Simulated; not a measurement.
Crystal: NiS2 (Vaesite).

```
CELL_PARAMETERS angstrom
5.68730 0.00000 0.00000
0.00000 5.68730 0.00000
0.00000 0.00000 5.68730
ATOMIC_POSITIONS crystal
Ni 0.00000 0.50000 0.50000
Ni 0.50000 0.50000 0.00000
Ni 0.50000 0.00000 0.50000
Ni 0.00000 0.00000 0.00000
S 0.39550 0.10450 0.89550
S 0.10450 0.89550 0.39550
S 0.89550 0.39550 0.10450
S 0.60450 0.60450 0.60450
S 0.60450 0.89550 0.10450
S 0.89550 0.10450 0.60450
S 0.10450 0.60450 0.89550
S 0.39550 0.39550 0.39550
```

Base run:

| Quantity | Value |
| --- | --- |
| Program | unnamed code |
| Functional | PBE |
| Potentials or basis | built-in PAW |
| Cutoff | 420 eV (not typed: the program's choice for these potentials) |
| k mesh | 4 × 4 × 4 |
| Occupations | fermi-dirac, width 0.05 eV |
| Spin | collinear spin, ferromagnetic start |
| Starting moments | [1.5, 1.5, 1.5, 1.5, 0.0, 0.0, 0.0, 0.0, 0.0, 0.0, 0.0, 0.0] μB |
| Fixed moment | 6 μB |

Its results: pressure -0.2 GPa; site moments Ni +1.04; S +0.14 μB; largest force 0.484 eV/Å.

Question: The run is repeated on the same cell with these changes: fixed moment from 6 μB to 1 μB; moments at the start from [1.5, 1.5, 1.5, 1.5, 0.0, 0.0, 0.0, 0.0, to [0.25, 0.25, 0.25, 0.25, 0.0, 0.0, 0.0, . What comes out?

Answer: Pressure -2.5 GPa; site moments Ni +0.19; S +0.02 μB; largest force 0.377 eV/Å.

Caveats: the total moment is fixed, so each spin has its own Fermi level; the thresholds are loose for stress.

Cost: of two timed runs behind this (PBE single point; inputs of 12 atoms), the shorter needed 7.3 s of wall time and the longer 9.5 s, on 4 threads of Arm Neoverse V1. Launch command: `dft run input.yaml --threads 4 --pin off --max-ram 11264MiB --backend cpu --events-out ev --progress --plain --runs-dir out`. The hosts were shared, and the program was a development build.
